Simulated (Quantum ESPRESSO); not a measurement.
## CsH: single point with PBE

CsH:

```
Cs H
1.0
     0.00000    3.18800    3.18800
     3.18800    0.00000    3.18800
     3.18800    3.18800    0.00000
Cs H
1 1
Cartesian
  0.0000 0.0000 0.0000
  3.1880 3.1880 3.1880
```

```json
{
 "Program": "Quantum ESPRESSO 7.5",
 "Task": "single point",
 "Functional": "PBE",
 "Potentials or basis": "SG15 PBE 1.2",
 "Cutoff": "952 eV",
 "Density cutoff": "3810 eV",
 "k mesh": "6 × 6 × 6",
 "Occupations": "fermi-dirac, width 0.05 eV",
 "Spin": "no spin polarisation"
}
```

The pressure is 0.3 GPa and the band gap on the k mesh is 2.32 eV, direct.

Levels at points of the mesh, in eV from the valence-band top:
| k point | band 3 | band 4 | band 5 | band 6 | band 7 | band 8 |
| --- | --- | --- | --- | --- | --- | --- |
| (0.00, 0.00, 0.00) | -7.89 | -7.89 | -1.70 | 5.24 | 5.24 | 5.24 |
| (0.00, 0.00, -0.50) | -7.98 | -7.98 | 0.00 | 2.32 | 4.79 | 4.79 |
| (0.00, -0.50, -0.50) | -8.16 | -8.16 | -1.14 | 3.21 | 5.71 | 7.99 |

Run time: 4.5 s on 4 MPI ranks on Arm Neoverse V2, with other jobs on the host, peak memory 0.28 GiB a rank.

Caveat: spin-orbit coupling is left out, which moves the levels of the heavy elements. A k mesh can miss the band edges.
